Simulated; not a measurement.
An input for YB6

The cell (7 atoms) is YB6 in the coordinates of a database entry, unrelaxed (space group Pm-3m). Forces or pressure are large there, so the entry is far from the computed equilibrium and may be faulty or of a sample under other conditions. Source: COD entry 5910044, which need not be the ambient phase.

Level of theory: DFT, PBE, PAW, plane waves, scalar-relativistic.

```yaml
crystal:
  lattice:
    - [4.07, 0.0, 0.0]
    - [0.0, 4.07, 0.0]
    - [0.0, 0.0, 4.07]
  atoms:
    - { symbol: "Y", position: [0.0, 0.0, 0.0] }
    - { symbol: B, position: [0.5, 0.5, 0.207] }
    - { symbol: B, position: [0.5, 0.5, 0.793] }
    - { symbol: B, position: [0.207, 0.5, 0.5] }
    - { symbol: B, position: [0.793, 0.5, 0.5] }
    - { symbol: B, position: [0.5, 0.207, 0.5] }
    - { symbol: B, position: [0.5, 0.793, 0.5] }
hamiltonian:
  xc: pbe
  pseudopotentials: { kind: paw }
basis:
  ecutwfc: 420
kpoints:
  mp_grid: { grid: [6, 6, 6] }
scf:
  occupations: { method: fixed }
  lower_state_search: "off"
  max_iter: 100
output:
  forces: true
  stress: true
```

Command:
```sh
dft run input.yaml --threads 2 --pin off --max-ram 5120MiB --backend cpu --events-out ev --progress --plain --runs-dir out
```

Machine: 2 threads of Intel(R) Xeon(R) 6975P-C (Granite Rapids), with other jobs on the host.

Does the program run this input?

No, it refuses it: inconsistent input (scf.occupations.method, magnetization): a σ = 0 step fill (method: fixed, or a smearing width below the step floor) cannot realise an odd electron count (29) without a locked total moment — the per-k integer fill puts the same N_el/2 bands in each spin channel; set magnetization.spin_polarized: true with magnetization.spin_locking.lock_magnetization: hard and an odd magnetization.initial_magnetization (the unpaired electron then fills one channel), or use a smearing method with a finite width, such as fermi_dirac

What has to change?

The setting at fault is “fixed occupations”: with Fermi–Dirac smearing of 0.1 eV and the automatic number of bands the same cell converges in 6 iterations, with no gap on the k-mesh. Changes that cure it: Fermi–Dirac smearing of 0.1 eV (6 iterations).
